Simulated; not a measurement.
The system is InP.

```
In P
1.0
     4.16811    0.00000    0.00000
    -2.08406    3.60969    0.00000
     0.00000    0.00000    6.83999
In P
2 2
Direct
  0.33333 0.66667 0.00020
  0.66667 0.33333 0.50020
  0.33333 0.66667 0.37480
  0.66667 0.33333 0.87480
```

Measurements of this composition are mostly on another form, of space group No. 216.

Base run:

- Program: an electronic-structure code
- Functional: PBE
- Potentials or basis: built-in PAW
- Cutoff: 800 eV
- Density cutoff: 3200 eV
- k mesh: 7 × 7 × 4
- Occupations: fermi-dirac, width 0.05 eV
- Spin: no spin polarisation

Its results: band gap on the k mesh 0.66 eV, direct; pressure 1.7 GPa.

Problem. The run is repeated on the same cell with these changes: functional from PBE to r2SCAN; cutoff from 800 eV to 500 eV (not typed: the program's choice for these potentials); spin from no spin polarisation to spin-orbit coupling, no magnetisation; potential files from those of the base run to others of the same set. What comes out?

Solution. Band gap on the k mesh 1.08 eV, direct; pressure 0.0 GPa.

Several settings changed at once, so the effect can't be laid on one alone.

Caveats: odd divisions of the mesh miss points on the zone boundary, where band edges often lie, so the gap on the mesh can be too wide (some runs); spin-orbit coupling is left out, which moves the levels of the heavy elements (some runs); the PAW data sets come from PBE, with cores solved anew for the run's functional, which leaves a small shift of forces and pressure (some runs).

Wall time of the runs with 4 atoms in the input: PBE single point, 7.5 s; r2SCAN band structure with spin-orbit coupling, 2.9 min. They ran on 2 threads of Arm Neoverse V1. Launch command: `dft run input.yaml --threads 2 --pin off --max-ram 5120MiB --backend cpu --events-out ev --progress --plain --runs-dir out`. Each time covers all that its run computed. The hosts were shared, and the program was a development build.
